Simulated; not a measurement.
# HgBr: stress in a strained cell

Aim: deform HgBr (zz strain of +2 %) and compute stress, forces and field gradients with LAPW, PAW and all-electron datasets made for the crystal.

Method: DFT PBEsol, scalar-relativistic.

**What is known from experiment.**

The crystal is built of linear Br–Hg–Hg–Br molecules, aligned along the tetragonal axis and held together by forces much weaker than the bonds within them.

This bonding shows in the four prominent Raman peaks, which [2] quotes from earlier work. The two $E_g$ modes are the libration of whole molecules at $35.5\ \mathrm{cm^{-1}}$ and their zigzag deformation at $91\ \mathrm{cm^{-1}}$ [2]. The two $A_{1g}$ modes are mainly Hg–Hg stretching at $136\ \mathrm{cm^{-1}}$ and Br–Hg stretching at $221\ \mathrm{cm^{-1}}$ [2]. Well below room temperature the crystal turns orthorhombic, so a static calculation held in the tetragonal cell may find an unstable zone-boundary mode.

Photoemission at room temperature, on the transparent central region of a single crystal grown by physical vapour transport, puts Hg $4f_{7/2}$ at $100.7\ \mathrm{eV}$ and Br $3d$ at $68.7\ \mathrm{eV}$ [2]. A quasi-single crystal showed no notable difference in peak positions [2]. A compiled value for Br $3d_{5/2}$ is $69.0 \pm 0.3\ \mathrm{eV}$, with C $1s$ set at $284.8\ \mathrm{eV}$ [1]; the two bromine energies agree within that uncertainty, though one is labelled as the $3d_{5/2}$ component and the other simply as $3d$.

The compiled standard enthalpy of formation is $-206.9\ \mathrm{kJ/mol}$ [3], or $-49.45\ \mathrm{kcal/mol}$ at $298.15\ \mathrm{K}$ [4], which is the same value in other units. It refers to liquid mercury and liquid bromine.

The compiled densities, $7.307\ \mathrm{g/cm^3}$ [5] and $7.31\ \mathrm{g/cm^3}$ [6], are doubtful as a test of cell volume: the known tetragonal cell implies roughly $7.7\ \mathrm{g/cm^3}$.

Sources

[1] a printed reference work, on XPS core-level binding energies of elements and compounds
[2] "In-depth Investigation of Hg2Br2 Crystal Growth and Evolution" (2019, doi:10.3390/ma12244224)
[3] a printed reference work, on standard thermodynamic data of inorganic substances
[4] a printed reference work, on standard thermochemical properties of inorganic compounds
[5] a printed reference work, on structure, density and energy gaps of inorganic compounds
[6] a printed reference work, on thermodynamic and physical properties of inorganic compounds

The runs below aren't set against these values.

### 1 Starting point

The structure is tetragonal, space group I4/mmm (No. 139). The conventional cell has a = 4.660 Å, b = 4.660 Å, c = 11.120 Å, α = 90.00°, β = 90.00°, γ = 90.00°. Hg (site symmetry 4mm) has 1 Hg at 2.40 Å and 1 Br at 2.78 Å as nearest neighbours. Around Br (site symmetry 4mm) lie 1 Hg at 2.78 Å.

Structure file:

```
Hg Br
1.0
    -2.33000    2.33000    5.56000
     2.33000   -2.33000    5.56000
     2.33000    2.33000   -5.56000
Hg Br
2 2
Direct
  0.10800 0.10800 0.00000
  0.89200 0.89200 0.00000
  0.35800 0.35800 0.00000
  0.64200 0.64200 0.00000
```

Atoms are numbered in the order of the input: Hg1, Hg2, Br3, Br4.

### 2 The deformed structure

Space group I4/mmm before, I4/mmm after.

### 3 All-electron LAPW

input.yaml

```yaml
crystal:
  lattice:
    - [-2.33, 2.33, 5.6712]
    - [2.33, -2.33, 5.6712]
    - [2.33, 2.33, -5.6712]
  atoms:
    - { symbol: Hg, position: [0.108, 0.108, 0.0] }
    - { symbol: Hg, position: [0.892, 0.892, 0.0] }
    - { symbol: Br, position: [0.358, 0.358, 0.0] }
    - { symbol: Br, position: [0.642, 0.642, 0.0] }
kpoints:
  mp_grid: { grid: [7, 7, 7] }
  band_path:
    path:
      - [0.0, 0.0, 0.0]
      - [0.0, 0.0, 0.5]
      - [0.25, 0.25, 0.25]
      - [0.0, 0.5, 0.0]
      - [0.0, 0.0, 0.0]
      - [0.5, 0.5, -0.5]
      - [0.2921989771, 0.7078010229, -0.2921989771]
      - [-0.2921989771, 0.2921989771, 0.2921989771]
      - [0.0, 0.0, 0.0]
    npoints: 5
scf:
  occupations: { method: fermi_dirac, width: 0.02 }
hamiltonian:
  xc: pbesol
  pseudopotentials: { kind: all_electron, lapw: { basis_error: 0.001 } }
output:
  forces: true
  stress: true
  eigenvalues: true
```

The run is started by

```bash
$ dft run input.yaml --threads 1 --pin off --max-ram 4096MiB --backend cpu --events-out ev --progress --plain --runs-dir out
```

Log, cut to the lines that bear on the results:

```text
LAPW: plane waves up to 9.760 Å⁻¹, error target 1.0e-3 eV per atom; small_component_spin mean_spin; Br in spheres of 1.225 Å, 25 of its electrons in bands, Dirac shells []; Hg in spheres of 1.225 Å, 44 of its electrons in bands, Dirac shells []
[...]
Pseudopotentials: kind: all_electron
Pseudopotential: Hg, LAPW, valence charge 44, Koelling and Harmon's equation, gaussian nucleus
Pseudopotential: Br, LAPW, valence charge 25, Koelling and Harmon's equation, gaussian nucleus
Functional definition: PBEsol
[...]
Crystal: 4 atoms, lattice volume = 123.154 Å³
Basis set: ecut = 362.9484796382388 eV, 1905 PW (Γ), FFT grids on a1+a3, a2+a3, a3, exchange–correlation at level 2
Bands: 83, of which v1, the nominal top of the filled ones, is band 69 counted from 1 (68 counted from 0)
Symmetry: 16 space group operations
Space group: I4/mmm (ITA 139), of the structure as read, at distance tolerance 5.0e-5 Å
k-points: 40 of 343
[...]
SCF iter   1: F=—  HF=-1209127.729714 eV  |F-HF|=—  |Δ(HF+E_count)|=         —  Δρ=2.51e-2  dr2=2.05e0  ethr=1.48e-3  ⟨swp⟩=2.0  Hψ=19524  notcnv=0
[...]
the basis was enlarged: its passes take 415.5 KiB over the memory plan, 1 of 1 planned eigensolver slots
[...]
SCF iter  10: F=-1209126.950199 eV  HF=-1209126.950199 eV  |F-HF|=2.07e-8  |Δ(HF+E_count)|=   3.88e-7  Δρ=2.55e-6  dr2=1.16e-8  ethr=1.04e-10  ⟨swp⟩=3.0  Hψ=10020  notcnv=0
[...]
NSCF: frozen V_eff on 41 k-points
SCF converged after 10 iterations
Free energy (F): -1209126.950199 eV
[...]
E sigma→0 (E₀):  -1209126.950199 eV
Fermi energy:    8.456138 eV
[...]
--- Forces (eV/Å), atoms counted from 1 ---
  atom   1  Hg    -0.00000000    -0.00000000     2.61887823
  atom   2  Hg     0.00000000    -0.00000000    -2.61887823
  atom   3  Br    -0.00000000    -0.00000000    -1.08259783
  atom   4  Br     0.00000000    -0.00000000     1.08259783
[...]
--- Stress (GPa, compression-positive) ---
       -1.679329       0.000000       0.000000
        0.000000      -1.679329       0.000000
        0.000000       0.000000      -0.539171
  P = ⅓ Tr σ = -1.2993 GPa (-12.993 kbar)
--- Band table (eV; the first three rows and the last of 40) ---
[...]
```

It took 3.7 min on 1 thread of Arm Neoverse V1, shared host; peak memory 0.87 GiB.

Read from it: pressure -1.30 GPa; gap 1.14 eV; largest force 2.619 eV/Å.

### 4 Frozen-core PAW

input.yaml

```yaml
crystal:
  lattice:
    - [-2.33, 2.33, 5.6712]
    - [2.33, -2.33, 5.6712]
    - [2.33, 2.33, -5.6712]
  atoms:
    - { symbol: Hg, position: [0.108, 0.108, 0.0] }
    - { symbol: Hg, position: [0.892, 0.892, 0.0] }
    - { symbol: Br, position: [0.358, 0.358, 0.0] }
    - { symbol: Br, position: [0.642, 0.642, 0.0] }
kpoints:
  mp_grid: { grid: [7, 7, 7] }
scf:
  occupations: { method: fermi_dirac, width: 0.02 }
hamiltonian:
  xc: pbesol
  pseudopotentials: { kind: paw }
output:
  forces: true
  stress: true
  eigenvalues: true
  efg: { contact_densities: true }
  write_density: true
  write_potential: true
  elf: true
  volumetric_format: npy
```

The run is started by

```bash
$ dft run input.yaml --threads 1 --pin off --max-ram 4096MiB --backend cpu --events-out ev --progress --plain --runs-dir out
```

Log, cut to the lines that bear on the results:

```text
Hg: output.efg is read without spin–orbit coupling, which moves field gradients at and beside such atoms by some per cent and up to a factor of two; PAW files take it under magnetization.noncollinear and magnetization.spin_orbit
[...]
Pseudopotentials: kind: paw
Pseudopotential: Hg, paw, valence charge 20, recommended cutoff 420 eV (normal)
Pseudopotential: Br, paw, valence charge 7, recommended cutoff 420 eV (normal)
[... 1 set-up line as earlier in the session ...]
[...]
Crystal: 4 atoms, lattice volume = 123.154 Å³
Basis set: ecut = 420 eV, 2363 PW (Γ), exchange–correlation on 90×90×90 points (8 copies of the dense FFT grid, shifted against one another)
Bands: 33, of which v1, the nominal top of the filled ones, is band 27 counted from 1 (26 counted from 0)
[... 2 set-up lines as earlier in the session ...]
k-points: 40 of 343
[...]
--- Stress (GPa, compression-positive) ---
       -1.680041      -0.000000       0.000000
       -0.000000      -1.680041      -0.000000
        0.000000       0.000000      -0.556679
  P = ⅓ Tr σ = -1.3056 GPa (-13.056 kbar)
--- PAW observables at the nuclei: V_zz in 10²¹ V/m², potentials from the cell's mean, atoms counted from 1 ---
  atom   1  Hg V_zz =   -30.486830   η = 0.0000   by run symmetry: allowed
            electrostatic potential = -16787.087107 V   contact ρ = 14111710.878747 e/Å³
  atom   2  Hg V_zz =   -30.486830   η = 0.0000   by run symmetry: allowed
            electrostatic potential = -16787.087107 V   contact ρ = 14111710.878747 e/Å³
  atom   3  Br V_zz =   +22.547722   η = 0.0000   by run symmetry: allowed
            electrostatic potential = -4908.729823 V   contact ρ = 292721.327937 e/Å³
  atom   4  Br V_zz =   +22.547722   η = 0.0000   by run symmetry: allowed
            electrostatic potential = -4908.729823 V   contact ρ = 292721.327937 e/Å³
--- Band table (eV; the first three rows and the last of 40) ---
[...]
```

It took 13 s on 1 thread of Arm Neoverse V1, shared host; peak memory 0.51 GiB.

This run gives: pressure -1.31 GPa; gap on the k mesh 1.14 eV (an odd mesh misses the zone boundary); largest force 2.615 eV/Å; Vzz Hg1 -30.5 (η = 0.00), Br3 22.55 (η = 0.00) (10²¹ V/m²).

The fields are shown in the conventional cell of this run's space group, carried over from its grid by interpolation.

Density in a lattice plane of the grid's cell (edges 4.66 and 11.34 Å, at 0.000 of the third edge), which holds Hg and Br.

Ten even steps from '0' (0.01 e/Å³) to '9' (16.41 e/Å³):
```
2100000001
9500000005
5200000002
0000000000
0000000000
0000000000
0000000000
0000000000
0000000000
0000000000
0000000000
0000000000
0000000000
0000000000
0000000000
0000000000
5200000002
9500000005
2100000001
0000000000
```
Columns run along the first of these edges and rows up along the second, over one cell in 10 and 20 even steps from the bottom left corner. Atoms in the plane (fractional): Hg at (0.00, 0.11), Hg at (0.00, 0.89), Br at (0.00, 0.36), Br at (0.00, 0.64).

ELF in the same plane.

Values, 12 rows by 6 columns:
```
0.68 0.45 0.16 0.01 0.16 0.45
0.48 0.33 0.08 0.01 0.08 0.33
0.60 0.42 0.06 0.01 0.06 0.42
0.03 0.88 0.43 0.01 0.43 0.88
0.70 0.86 0.26 0.01 0.26 0.86
0.09 0.06 0.01 0.01 0.01 0.06
0.70 0.86 0.26 0.01 0.26 0.86
0.03 0.88 0.43 0.01 0.43 0.88
0.60 0.42 0.06 0.01 0.06 0.42
0.48 0.33 0.08 0.01 0.08 0.33
0.68 0.45 0.16 0.01 0.16 0.45
0.30 0.31 0.11 0.01 0.11 0.31
```
Columns run along the first of these edges and rows up along the second, over one cell in 6 and 12 even steps from the bottom left corner. Atoms in the plane (fractional): Hg at (0.00, 0.11), Hg at (0.00, 0.89), Br at (0.00, 0.36), Br at (0.00, 0.64).

Both are smooth fields of the valence electrons: close to the nuclei they are not physical.

The highest ELF values outside the cores: 0.90 in the shell around Br, 0.9 Å from Br.

### 5 All-electron PAW on datasets made for the crystal

Edit input.yaml of step 4 so:

```diff
@@ -16,3 +16,3 @@
   xc: pbesol
-  pseudopotentials: { kind: paw }
+  pseudopotentials: { kind: all_electron, datasets: crystal }
 output:
@@ -22,5 +22 @@
   efg: { contact_densities: true }
-  write_density: true
-  write_potential: true
-  elf: true
-  volumetric_format: npy
```

The run is started by

```bash
$ dft run input.yaml --threads 1 --pin off --max-ram 4096MiB --backend cpu --events-out ev --progress --plain --runs-dir out
```

Log:

```text
hamiltonian.pseudopotentials.datasets: crystal makes datasets for this crystal and solves the spheres of its atoms anew in each pass: cutoff 320.0 eV, the density's 1280.0 eV; for an error of 0.50 meV an atom under PBE, 2.0 meV for the cell; an energy difference from a run of another recipe may be off by several times the error for the cell, under r2SCAN by more, where some 0.1 meV an atom stays at smaller errors; Br in spheres of 1.376 Å, 7 of its electrons in bands; Hg in spheres of 1.222 Å, 12 of its electrons in bands, 8 on its site; only band paths and densities of states list, in semicore columns, the levels of the semicore shells that are solved separately: 5s of Hg, 5p of Hg
Hg: output.efg is read without spin–orbit coupling, which moves field gradients at and beside such atoms by some per cent and up to a factor of two; PAW files take it under magnetization.noncollinear and magnetization.spin_orbit
Engine: dft
[... 1 set-up line as earlier in the session ...]
Pseudopotential: Hg, paw, valence charge 20, recommended cutoff 320 eV (normal), Koelling and Harmon's equation, gaussian nucleus
Pseudopotential: Br, paw, valence charge 7, recommended cutoff 320 eV (normal), Koelling and Harmon's equation, gaussian nucleus
[... 1 set-up line as earlier in the session ...]
  exchange = pbesol_x
  correlation = pbesol_c
Crystal: 4 atoms, lattice volume = 123.154 Å³
Basis set: ecut = 320 eV, 1637 PW (Γ), exchange–correlation on 80×80×80 points (8 copies of the dense FFT grid, shifted against one another)
Bands: 23, of which v1, the nominal top of the filled ones, is band 19 counted from 1 (18 counted from 0)
[... 2 set-up lines as earlier in the session ...]
k-points: 40 of 343
Non-local potential: Hg, projectors of the file, l = 0: 1, l = 1: 1, l = 2: 2
Non-local potential: Br, projectors of the file, l = 0: 2, l = 1: 1
PAW form: soft (Blöchl's): semilocal exchange-correlation on the pseudo side does not see the compensation charge
PAW one-centre angular grid: Hg, 590 points (default); XC on its mesh's 1773 points in the sphere
PAW one-centre angular grid: Br, 110 points (default); XC on its mesh's 1905 points in the sphere
Initial density: superposition of atomic densities (neutral atoms: chi_scale 0, normalization atom)
Initial wavefunctions: pseudopotential atomic-orbital guess
Functional: x = pbesol(κ = 0.804, μ = 0.12345679012345678), c = pbesol(β = 0.046)
iter 1 solved again at ethr=6.21e-3 eV; its pass at ethr=1.00e-1 eV (dr2=2.36e0 eV) is discarded
SCF iter   1: F=—  HF=-1209127.733333 eV  |F-HF|=—  |Δ(HF+E_count)|=         —  Δρ=2.82e-2  dr2=2.35e0  ethr=6.21e-3  ⟨swp⟩=3.2  Hψ=4731  notcnv=0
preconditioner: auto → Resta (q_TF=auto, 2.243 Å⁻¹)  ε∞=6.0  [insulator: Δε(μ)=1.561 eV  Ē_g=9.208 eV  σ=0.020 eV  W_gap=1.00  n_scr=32 (ndim 8)  ℏωp=20.6 eV  f_vac=0.021  D(μ)=0.00/eV (n_scr^D=0)  ε∞_Penn≈6.0]
SCF iter   2: F=—  HF=-1209127.072836 eV  |F-HF|=—  |Δ(HF+E_count)|=   6.60e-1  Δρ=1.37e-2  dr2=4.40e-1  ethr=6.19e-3  ⟨swp⟩=3.0  Hψ=1934  notcnv=0
iter 3 solved again at ethr=8.07e-5 eV; its pass at ethr=1.16e-3 eV (dr2=3.07e-2 eV) is discarded
SCF iter   3: F=—  HF=-1209126.951572 eV  |F-HF|=—  |Δ(HF+E_count)|=   1.21e-1  Δρ=5.16e-3  dr2=3.05e-2  ethr=8.07e-5  ⟨swp⟩=2.0  Hψ=4337  notcnv=0
SCF iter   4: F=—  HF=-1209126.947651 eV  |F-HF|=—  |Δ(HF+E_count)|=   3.92e-3  Δρ=1.23e-3  dr2=2.77e-3  ethr=8.03e-5  ⟨swp⟩=3.0  Hψ=1934  notcnv=0
SCF iter   5: F=—  HF=-1209126.950735 eV  |F-HF|=—  |Δ(HF+E_count)|=   3.08e-3  Δρ=3.37e-4  dr2=2.41e-4  ethr=7.28e-6  ⟨swp⟩=2.5  Hψ=2202  notcnv=0  defer=2
SCF iter   6: F=—  HF=-1209126.950787 eV  |F-HF|=—  |Δ(HF+E_count)|=   5.14e-5  Δρ=1.42e-4  dr2=3.83e-5  ethr=6.33e-7  ⟨swp⟩=3.0  Hψ=1934  notcnv=0
SCF iter   7: F=—  HF=-1209126.950812 eV  |F-HF|=—  |Δ(HF+E_count)|=   2.57e-5  Δρ=3.46e-5  dr2=2.98e-6  ethr=1.01e-7  ⟨swp⟩=3.0  Hψ=1891  notcnv=0
SCF iter   8: F=—  HF=-1209126.950816 eV  |F-HF|=—  |Δ(HF+E_count)|=   3.56e-6  Δρ=1.46e-5  dr2=3.31e-7  ethr=7.85e-9  ⟨swp⟩=3.0  Hψ=2251  notcnv=0
SCF iter   9: F=-1209126.950816 eV  HF=-1209126.950816 eV  |F-HF|=3.66e-8  |Δ(HF+E_count)|=   3.67e-7  Δρ=4.43e-6  dr2=3.78e-8  ethr=8.70e-10  ⟨swp⟩=3.0  Hψ=2032  notcnv=0
SCF 1 converged in 9 iterations: F = -1209126.950814 eV  dr2 = 3.78e-8
  Residual-converged pass: ⟨swp⟩=3.0  Hψ=2219  notcnv=0  max |occ|·‖R‖ = 6.6e-6 eV (tolerance 6.7e-6 eV)  dr2=3.86e-8  dr2_onsite=1.95e-8  max |Δocc| = 5.7e-18
SCF converged after 9 iterations
Free energy (F): -1209126.950814 eV
Harris-Foulkes:  -1209126.950814 eV  (|F-HF|=3.66e-8)
Internal energy: -1209126.950814 eV  (E = F + TS)
E sigma→0 (E₀):  -1209126.950814 eV
Past the cutoff: the bands carry plane waves up to 1.75 times it, of which those up to 1.5 times it add -0.000314 eV an atom, each by itself; the spheres take 0.000464 eV an atom off the energy for waves past 1.75 times it
By the cutoff:   a pressure is off by up to 0.007 GPa (1.2 times the spheres' own share and the shells' term, over an atom's volume, and 0.004 GPa: a bound that held against runs at twice the plane waves)
Past the cutoffs: a stress includes 0.0009 GPa for waves and charges beyond them, in addition to the slope of what the spheres take
In the spheres:  the bands' charges fall short by 5.0e-7 e at most (sound up to 1e-3), those of shells solved beside the bands by 5.5e-7 e (sound up to 5e-4)
Fermi energy:    8.456145 eV
--- Per-component energies (eV) ---
  The terms above E_closure are by the made datasets' own strengths, without shells solved beside the bands.
--- Forces (eV/Å), atoms counted from 1 ---
  atom   1  Hg     0.00000000     0.00000000     2.62098842
  atom   2  Hg     0.00000000    -0.00000000    -2.62098842
  atom   3  Br     0.00000000     0.00000000    -1.08244664
  atom   4  Br    -0.00000000    -0.00000000     1.08244664
  max |Σ_I F_I| component: 4.44e-16 eV/Å
--- Stress (GPa, compression-positive) ---
       -1.680065       0.000000      -0.000000
        0.000000      -1.680065       0.000000
       -0.000000       0.000000      -0.532345
  P = ⅓ Tr σ = -1.2975 GPa (-12.975 kbar)
  It holds what live shells' own plane waves past their cutoff add
--- PAW observables at the nuclei: V_zz in 10²¹ V/m², potentials from the cell's mean, atoms counted from 1 ---
  atom   1  Hg V_zz =   -30.060559   η = 0.0000   by run symmetry: allowed
            electrostatic potential = -16783.958170 V   contact ρ = 14102737.716963 e/Å³
  atom   2  Hg V_zz =   -30.060559   η = 0.0000   by run symmetry: allowed
            electrostatic potential = -16783.958170 V   contact ρ = 14102737.716963 e/Å³
  atom   3  Br V_zz =   +22.542387   η = 0.0000   by run symmetry: allowed
            electrostatic potential = -4906.859701 V   contact ρ = 292792.769702 e/Å³
  atom   4  Br V_zz =   +22.542387   η = 0.0000   by run symmetry: allowed
            electrostatic potential = -4906.859701 V   contact ρ = 292792.769702 e/Å³
--- Band table (eV; the first three rows and the last of 40) ---
  k-point 0: bands = ["-6.0881", "-5.4933", "0.5096", "1.6888", "1.6888", "2.4363", "2.4723", "2.6958", "2.7691", "3.0217", "3.0217", "3.3930", "4.6240", "4.7364", "5.7829", "6.3823", "6.3823", "6.4664", "6.4664", "10.2253"]
  k-point 1: bands = ["-6.0455", "-5.5004", "0.5120", "1.6602", "1.6832", "2.4192", "2.4558", "2.7071", "2.7094", "3.0111", "3.0679", "3.3398", "4.2104", "4.8850", "5.4057", "6.2668", "6.3785", "7.0638", "7.1839", "10.4158"]
  k-point 2: bands = ["-5.9567", "-5.5248", "0.5164", "1.6108", "1.6715", "2.3889", "2.5088", "2.6927", "2.7465", "2.9792", "3.1393", "3.2796", "3.9742", "5.2160", "5.2881", "6.0050", "6.1465", "7.0490", "7.4465", "10.6408"]
  k-point 39: bands = ["-5.8419", "-5.7319", "0.5116", "1.6226", "1.6361", "2.4114", "2.4661", "2.7139", "2.7363", "3.0569", "3.1711", "3.1768", "3.7825", "5.4320", "5.8397", "5.9260", "6.7580", "6.9746", "7.1424", "9.9891"]
```

Wall time 22 s (1 thread of Arm Neoverse V1, shared host); peak memory 0.69 GiB.

This run gives: pressure -1.30 GPa; gap on the k mesh 1.14 eV (an odd mesh misses the zone boundary); largest force 2.621 eV/Å; Vzz Hg1 -30.1 (η = 0.00), Br3 22.54 (η = 0.00) (10²¹ V/m²).

### 6 Side by side

Stress (GPa, compression positive):

| method | xx | yy | zz | yz | xz | xy |
| --- | --- | --- | --- | --- | --- | --- |
| LAPW | -1.68 | -1.68 | -0.54 | 0.00 | 0.00 | 0.00 |
| PAW | -1.68 | -1.68 | -0.56 | 0.00 | 0.00 | 0.00 |
| crystal datasets | -1.68 | -1.68 | -0.53 | 0.00 | 0.00 | 0.00 |

Forces (eV/Å):

| atom | LAPW x | LAPW y | LAPW z | PAW x | PAW y | PAW z | crystal datasets x | crystal datasets y | crystal datasets z |
| --- | --- | --- | --- | --- | --- | --- | --- | --- | --- |
| Hg1 | 0.000 | 0.000 | 2.619 | 0.000 | 0.000 | 2.615 | 0.000 | 0.000 | 2.621 |
| Hg2 | 0.000 | 0.000 | -2.619 | 0.000 | 0.000 | -2.615 | 0.000 | 0.000 | -2.621 |
| Br3 | 0.000 | 0.000 | -1.083 | 0.000 | 0.000 | -1.082 | 0.000 | 0.000 | -1.082 |
| Br4 | 0.000 | 0.000 | 1.083 | 0.000 | 0.000 | 1.082 | 0.000 | 0.000 | 1.082 |

| method | pressure (GPa) | gap on the k mesh (eV) | largest force (eV/Å) | Vzz Hg1 (10²¹ V/m²) | Vzz Br3 (10²¹ V/m²) | SCF cycles, all passes |
| --- | --- | --- | --- | --- | --- | --- |
| LAPW | -1.30 | 1.14 | 2.619 | – | – | 10 |
| PAW | -1.31 | 1.14 | 2.615 | -30.49 | 22.55 | 7 |
| crystal datasets | -1.30 | 1.14 | 2.621 | -30.06 | 22.54 | 9 |

### 7 What came out

| quantity | value |
| --- | --- |
| pressure | LAPW -1.30, PAW -1.31, crystal datasets -1.30 GPa |
| largest shear or deviatoric stress (LAPW) | 0.76 GPa |

What this shows: The largest part of the stress beyond the pressure is 0.76 GPa in size, in the zz component; the atoms are carried along and not relaxed. No run of the undeformed cell stands beside it, so the pressure holds what the given cell had before the change. PAW: stress within 0.02 GPa of LAPW, forces within 4 meV/Å. Crystal datasets: stress within 0.01 GPa of LAPW, forces within 2 meV/Å. Spin-orbit coupling is left out, though the cell holds Hg; in elements this heavy it can shift bands and gaps by tenths of an eV.

These are semilocal Kohn-Sham gaps, which aren't the measured quantity. Such gaps usually fall short of the measured ones; spin-orbit coupling, left out here, narrows gaps with Hg, so the two errors partly cancel.
